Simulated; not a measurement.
# One structure, 3 elements: CuPd, AgPd, PdAu

Plane-wave DFT with scalar-relativistic PAW potentials, cutoff 420 eV, Γ-centred meshes chosen by cell and gap, Gaussian smearing with energies taken to zero width. Every cell was relaxed (cell and atoms) in a run of its own, within the symmetry of its start. Functional: PBEsol.

All members share space group R-3m and the same sites; only the element on one set of sites changes (Cu, Ag, Au). Members needn't be the stable form of their composition. Energies over the elements, where given, are against the elements' standard states in the same functional (H₂, N₂, O₂ and halogens uncorrected, Hg as a solid). The first member:

Space group R-3m:H (No. 166). a = 2.683 Å, b = 2.683 Å, c = 12.619 Å, α = 90.00°, β = 90.00°, γ = 120.00°
```csv
atom,site,symmetry,x,y,z
Cu,3a,-3m,0.0000,0.0000,0.0000
Pd,3b,-3m,0.6667,0.3333,0.8333
```

| compound | V (Å³/atom) | a (Å) | c (Å) | energy over elements (eV/atom) |
| --- | --- | --- | --- | --- |
| CuPd | 13.11 | 2.683 | 12.619 | -0.081 |
| PdAu | 15.74 | 2.822 | 13.698 | -0.060 |

Q: Predict the member with Ag.

A: V (Å³/atom) 15.48, a (Å) 2.792, c (Å) 13.755, energy over elements (eV/atom) -0.053. Interpolating linearly in period between Cu and Au would give 14.43 Å³/atom (6.8 % too small), with -0.071 eV/atom over the elements. Over the whole series the volume grows at each step down the group; all are metallic on the mesh; binding against the elements is strongest for Cu. Au is hardly larger than Ag here (15.74 against 15.48 Å³/atom), as one expects from the lanthanide contraction and relativistic shrinking of 6s.

Spin-orbit coupling is left out, which matters for the bands of heavy elements.

Timing: 7 timed runs behind this needed 0.79 s to 1.9 min of wall time each (median 1.9 s), on 1 to 4 threads of Intel Xeon Platinum 8259CL (Skylake/Cascade Lake), where recorded. Some hosts were shared with other jobs. The program was a development build.
